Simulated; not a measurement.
# Structures of PtSeS: which is lowest?

Plane-wave DFT with scalar-relativistic PAW potentials, cutoff 420 eV, Γ-centred meshes chosen by cell and gap, Gaussian smearing with energies taken to zero width. Every cell was relaxed (cell and atoms) in a run of its own, within the symmetry of its start. Functional: PBEsol.

Relaxed structures (starts from databases or built by putting these elements on another compound's sites):
A. P4/nmm, 6 atoms in the computed cell, a = 4.305 Å, c = 6.846 Å; sites (symmetry × multiplicity) Pt 4mm × 2, Se 4mm × 2, S -4m2 × 2; start: built
B. P3m1, 3 atoms in the computed cell, a = 3.668 Å, c = 4.760 Å; sites (symmetry × multiplicity) Pt 3m. × 1, Se 3m. × 1, S 3m. × 1; start: database

**Question.** Rank them by energy. Could pressure change the order?

**Answer.**
| structure | group | E − E(lowest) (meV/atom) | V (Å³/atom) | gap on mesh (eV) |
| --- | --- | --- | --- | --- |
| B | P3m1 | 0.0 | 18.48 | 0.00 |
| A | P4/nmm | 453 | 21.15 | 0.00 |

B is lowest, 453 meV/atom under A. The lowest is also the densest of these, so pressure wouldn't bring one of the others in at first order. Other structures may lie lower than all of these, and vibrations aren't counted.

Spin-orbit coupling is left out, which matters for the bands of heavy elements.

Of two timed runs behind this (PBEsol cell relaxation; inputs of 3 to 6 atoms), the shorter took 23 s of wall time and the longer 7.1 min, on 1 to 2 threads of Intel Xeon 6975P-C (Granite Rapids) or Intel Xeon at 2.5 GHz (Skylake/Cascade Lake). The hosts were shared with other jobs. The program was a development build.
